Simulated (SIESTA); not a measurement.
A run of SIESTA 5.4.2 is set up as follows.

SnSeS.fdf

```
SystemName                      SnSeS
SystemLabel                     SnSeS
NumberOfSpecies                 3
NumberOfAtoms                   3
%block ChemicalSpeciesLabel
  1  50 Sn
  2  34 Se
  3  16 S
%endblock ChemicalSpeciesLabel

LatticeConstant                 1.0 Ang
%block LatticeVectors
     3.7602027100     0.0000000000     0.0000000000
    -1.8801013550     3.2564310702     0.0000000000
     0.0000000000     0.0000000000     6.3640250100
%endblock LatticeVectors
AtomicCoordinatesFormat         Fractional
%block AtomicCoordinatesAndAtomicSpecies
     0.3333333333     0.6666666667     0.0076460600  1  Sn
     0.0000000000     0.0000000000     0.7577104000  2  Se
     0.6666666667     0.3333333333     0.2346445400  3  S
%endblock AtomicCoordinatesAndAtomicSpecies

%block kgrid.MonkhorstPack
    8   0   0  0.0
    0   8   0  0.0
    0   0   4  0.0
%endblock kgrid.MonkhorstPack
XC.Functional                   GGA
XC.Authors                      PBE
PAO.BasisSize                   DZP
PAO.EnergyShift                 0.003 Ry
Mesh.Cutoff                     500 Ry
OccupationFunction              FD
ElectronicTemperature           0.05 eV
MaxSCFIterations                120
SCF.MustConverge                false
SCF.Mixer.Method                Pulay
SCF.Mixer.Weight                0.25
SCF.Mixer.History               8
SCF.DM.Tolerance                5.0e-05
SCF.H.Tolerance                 1.0e-03 eV
WriteForces                     true
Charge.Mulliken                 end
Charge.Hirshfeld                end
Charge.Voronoi                  end
SaveRho                         true
SaveElectrostaticPotential      true
%block PAO.Basis
  Sn 4
  n=5 0 2
    6.432 0.000
  n=5 1 2
    8.686 0.000
  n=4 2 2
    3.759 0.000
  n=5 2 1
    8.686
  Se 4
  n=4 0 2
    5.139 0.000
  n=4 1 2
    6.735 0.000
  n=3 2 2
    2.657 0.000
  n=4 2 1
    6.735
%endblock PAO.Basis
```

Potentials or basis: PseudoDojo 0.4 standard (PBE files), DZP (energy shift 0.003 Ry; two zetas on semicore shells).

Launch:

```bash
$ siesta < SnSeS.fdf > SnSeS.out 2>&1
```

(1) Predict the band gap on the k mesh.

(2) Predict the Hirshfeld charges.

Answers

(1) 1.05 eV, indirect (least direct gap 1.47 eV).

(2) Sn +0.25; Se -0.09; S -0.16 e.

Caveat: spin-orbit coupling is left out, which moves the levels of the heavy elements; the basis of atomic orbitals isn't converged, which shifts pressures, moduli and gaps.

Time and hardware: the PBE single point behind this (3 atoms in its input) took 41 s of wall time on one thread of Intel Xeon 6975P-C (Granite Rapids). The host was shared, so the time is rough.
